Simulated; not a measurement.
## A vibration from a frozen displacement in CdTe

Theory: DFT LDA, scalar-relativistic, plane waves, PAW. The runs took a 420 eV cutoff, a Γ-centred 8×8×8 mesh and Gaussian smearing (0.05 eV). Spin–orbit coupling is left out, which matters for the heavy elements here. No spin polarisation. Energies are free energies at this smearing, counted from the undisturbed cell; pressure is positive in compression.

The starting cell (as given, not relaxed at this level; it stands at 0.0 GPa):

```
CELL_PARAMETERS angstrom
0.00000 3.20500 3.20500
3.20500 0.00000 3.20500
3.20500 3.20500 0.00000
ATOMIC_POSITIONS crystal
Cd 0.00000 0.00000 0.00000
Te 0.75000 0.75000 0.75000
```

Every Cd atom is moved by x along the Cartesian unit vector (0.707, 0.707, 0.000); the cell and all other atoms stay fixed. The cell's volume is 65.84 Å³; the moved atoms weigh 112.414 u together and the others 127.600 u. Some rows repeat others by symmetry and weren't run.

```
  x (Å)  ΔE (meV/cell) total force on the moved atoms along the move (eV/Å) pressure (GPa)
-0.5000         695.43                                                3.1543          4.5977
-0.4375         515.66                                                2.6089          3.4437
-0.3750         368.09                                                2.1226          2.4776
-0.2500         156.17                                                1.2971          1.0543
-0.1250          37.92                                                0.6128          0.2375
 0.0000           0.00                                                0.0000         -0.0286
 0.1250          37.92                                               -0.6128          0.2375
 0.2500         156.17                                               -1.2971          1.0543
 0.3750         368.09                                               -2.1226          2.4776
 0.4375         515.66                                               -2.6089          3.4437
 0.5000         695.43                                               -3.1543          4.5977
```

Question: What frequency belongs to this motion?

Answer: The force constant is k = −dF/dx = 4.902 eV/Å², from the parabola through x = -0.1250, 0 and 0.1250. In every cell the moved atoms swing against the rest, so the mass is μ = m₁m₂/(m₁ + m₂) = 59.763 u, and ν̃ = 521.5 cm⁻¹ × √(|k|/μ) = 149 cm⁻¹. The pattern needn't be a normal mode: ν̃² is then a weighted mean of the squared nonzero frequencies at the zone centre of this cell, taken without macroscopic field, so it lies between the lowest and the highest of them.

Question: How far does the harmonic law reach?

Answer: At x = -0.500 Å, kx²/2 = 612.78 meV against the computed 695.43 meV (+13.5 %): the well stiffens in this direction at large amplitude.

Question: The pressure changes with x². What does that say about the frequency under compression?

Answer: With E = k(V)x²/2, k ∝ V^(−2γ) and x scaling with the cell as V^(1/3), P − P0 = −∂E/∂V = (2γ − 2/3) ΔE/V. At x = 0.2500 Å, V(P − P0) = 65.84 × 1.08292 / 160.2 eV = 445.04 meV and ΔE = 156.17 meV, so γ = 1/3 + V(P − P0)/(2ΔE) = 1.76. This is the Grüneisen parameter of the motion under uniform scaling of the cell: shrinking the cell evenly by 1 % in volume raises the frequency by about 1.76 %.

In zincblende the zone-centre optical modes without a macroscopic field are threefold degenerate, so this rigid displacement of Cd against Te is a true normal mode, and 149 cm⁻¹ is the transverse optical frequency. It lies somewhat above the measured value, probably largely because the cell is smaller than the experimental one and the mode stiffens under compression, as the Grüneisen parameter of 1.76 shows.

The move shortens one Cd–Te bond and lengthens the opposite one. A twofold axis makes the two senses of the move equivalent, so the cubic anharmonicity of the individual bonds cancels and the well stays even. What remains is a stiffening at large amplitude, most simply read as the steep short-range repulsion in the compressed bond outweighing the softening of the stretched one. Along a bond direction the cubic term would survive and the well would be lopsided.

The positive Grüneisen parameter doesn't settle the sign of the thermal expansion at low temperature, where transverse acoustic modes, often with negative parameters in tetrahedral semiconductors, dominate.

Timing: 6 of the runs behind this (LDA single point; inputs of 2 atoms) needed 6.6 to 32 s of wall time each (median 32 s), on one thread (processor not recorded). The program was a development build.
